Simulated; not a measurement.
# Two-dimensional strain map in TiPt

Computed with DFT PBEsol, scalar-relativistic, plane waves, PAW. The runs took a 420 eV cutoff, a Γ-centred 16×16×16 mesh and Gaussian smearing (0.15 eV). Spin–orbit coupling is left out, which can shift energies with elements as heavy as these. No spin polarisation. Energies are free energies at this smearing, counted from the undisturbed cell; pressure is positive in compression.

The undisturbed cell (as given, not relaxed at this level; it stands at -8.9 GPa, and it needn't be the usual structure):

```yaml
crystal:
  lattice:
    - [3.19200, 0.00000, 0.00000]
    - [0.00000, 3.19200, 0.00000]
    - [0.00000, 0.00000, 3.19200]
  atoms:
    - { symbol: Ti, position: [0.50000, 0.50000, 0.50000] }
    - { symbol: Pt, position: [0.00000, 0.00000, 0.00000] }
```

The cell is strained by p along both x and y and by q along z, fractional coordinates fixed. Points are written (p, q).

Energy above the undisturbed cell in meV/atom (a dash: not computed):

| p \ q | -0.050 | -0.025 | 0.000 | 0.050 |
| --- | --- | --- | --- | --- |
| -0.050 | 95.5 | 40.8 | 0.3 | -40.7 |
| 0.000 | -27.5 | – | 0.0 | 60.9 |
| 0.050 | 44.7 | – | 160.7 | 293.6 |

Pressure in GPa:

```csv
p \ q,-0.050,-0.025,0.000,0.050
-0.050,26.9,19.0,11.9,0.0
0.000,0.3,–,-8.9,-16.0
0.050,-16.2,–,-21.3,-25.2
```

Time and hardware: 10 of the runs behind this (PBEsol single point; inputs of 2 atoms) took 1.8 to 5.2 s of wall time each (median 4.3 s), on one thread (processor not recorded). Launch command: `dft run input.yaml --threads 1 --pin off --max-ram 1228MiB --backend cpu --events-out ev --progress --plain --runs-dir out`. The program was a development build.
